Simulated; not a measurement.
Runs of the program on MgSe. It takes space group P6_3mc (No. 186, hexagonal). The conventional cell has a = 4.221 Å, b = 4.221 Å, c = 6.817 Å, α = 90.00°, β = 90.00°, γ = 120.00°. Around Se (site symmetry 3m) lie 4 Mg at 2.57 to 2.58 Å. Mg (site symmetry 3m) is surrounded by 4 Se at 2.57 to 2.58 Å. The cell comes from a database or a generator and needn't be the stable form of this composition.

| task | level | cutoff (eV) | points for each segment of the path | gap on the mesh (eV) | pressure (GPa) | V0 of scaled cells (Å³/atom) | B0 (GPa) | largest force (eV/Å) |
| --- | --- | --- | --- | --- | --- | --- | --- | --- |
| band structure | r2SCAN | 500 | 14 | 3.36 | 0.0 | - | - | 0.01 |
| equation of state | PBEsol | 420 | - | - | - | 26.16 | 48 | - |
| band structure | PBEsol | 420 | 14 | (c) | (b) | - | - | 0.01 |
| equation of state | LDA | 420 | - | - | - | 25.30 | 51 | - |
| band structure | LDA | 420 | 14 | (a) | -1.8 | - | - | 0.01 |

Alike in all rows: potentials or basis built-in PAW; no spin polarisation; cell as given; k mesh 7 × 7 × 4; smearing fermi-dirac 0.05 eV.

Fill in the values left out.

(a) 2.39; (b) -0.3; (c) 2.52.

Caveats: the PAW data sets come from PBE, with cores solved anew for the run's functional, which leaves a small shift of forces and pressure (some runs); the cell was scaled at fixed shape and fractional positions, which overstates the stiffness of a crystal with free parameters, most of all of layers and chains (some runs).

A k mesh can miss the band edges, and the runs leave out spin-orbit coupling on Se.

Runs at the PBE level aren't shown here.

Wall time of the runs with 4 atoms in the input: PBEsol band structure, 17 s; LDA band structure, 25 s; PBEsol equation of state, 30 s; LDA equation of state, 32 s; r2SCAN band structure, 51 s. They ran on one thread of Intel Xeon at 2.3 GHz. Launch command of the longest: `dft run input.yaml --threads 1 --pin off --max-ram 3584MiB --backend cpu --events-out ev --progress --plain --runs-dir out`. Each time covers all that its run computed. The hosts were shared with other jobs. The program was a development build.
